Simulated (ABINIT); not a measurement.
Si:

```xyz
4
Lattice="3.8313 0.0000 0.0000 -1.9157 3.3180 0.0000 0.0000 0.0000 6.3326" Properties=species:S:1:pos:R:3 pbc="T T T"
Si    1.9157    1.1060    5.9336
Si    0.0000    2.2120    2.7673
Si    1.9157    1.1060    3.5653
Si    0.0000    2.2120    0.3990
```

This isn't the form of Si at room conditions, which is diamond.

- Program: ABINIT 10.8.3 (patched build)
- Task: relaxation of cell and atoms
- Functional: LDA
- Potentials or basis: PseudoDojo NC SR LDA v0.4.1 standard
- Cutoff: 435 eV
- k mesh: 6 × 6 × 3
- Occupations: fermi-dirac, width 0.05 eV
- Spin: no spin polarisation

At the start: pressure -2.3 GPa; volume 20.13 Å³/atom.

Problem. How do energy, volume and symmetry change on relaxing?

Solution. Over 6 steps the energy falls by 3.8 meV/atom and the volume is 19.62 Å³/atom (-2.5 %); space group P6_3/mmc (No. 194, to 0.05 Å).

The path:
| step | energy change (eV) | largest force (eV/Å) | pressure (GPa) | volume (Å³) |
| --- | --- | --- | --- | --- |
| 1 | 0.0000 | 0.0203 | -2.34 | 80.50 |
| 2 | -0.0073 | 0.0126 | -1.71 | 79.93 |
| 3 | -0.0153 | 0.0056 | 0.06 | 78.41 |
| 4 | -0.0153 | 0.0030 | 0.00 | 78.46 |
| 5 | -0.0153 | 0.0016 | 0.00 | 78.46 |
| 6 | -0.0153 | 0.0003 | 0.00 | 78.46 |

Final structure:
```yaml
crystal:
  lattice:
    - [3.79912, 0.00000, 0.00000]
    - [-1.89956, 3.29013, 0.00000]
    - [0.00000, 0.00000, 6.27703]
  atoms:
    - { symbol: Si, position: [0.66667, 0.33333, 0.93707] }
    - { symbol: Si, position: [0.33333, 0.66667, 0.43707] }
    - { symbol: Si, position: [0.66667, 0.33333, 0.56293] }
    - { symbol: Si, position: [0.33333, 0.66667, 0.06293] }
```

Run time: the LDA cell relaxation behind this (4 atoms in its input) needed 28 s (wall time) on one thread of Intel Xeon 6975P-C (Granite Rapids). Command: `abinit run.abi > log 2>&1`. The host was shared, so the time is rough.
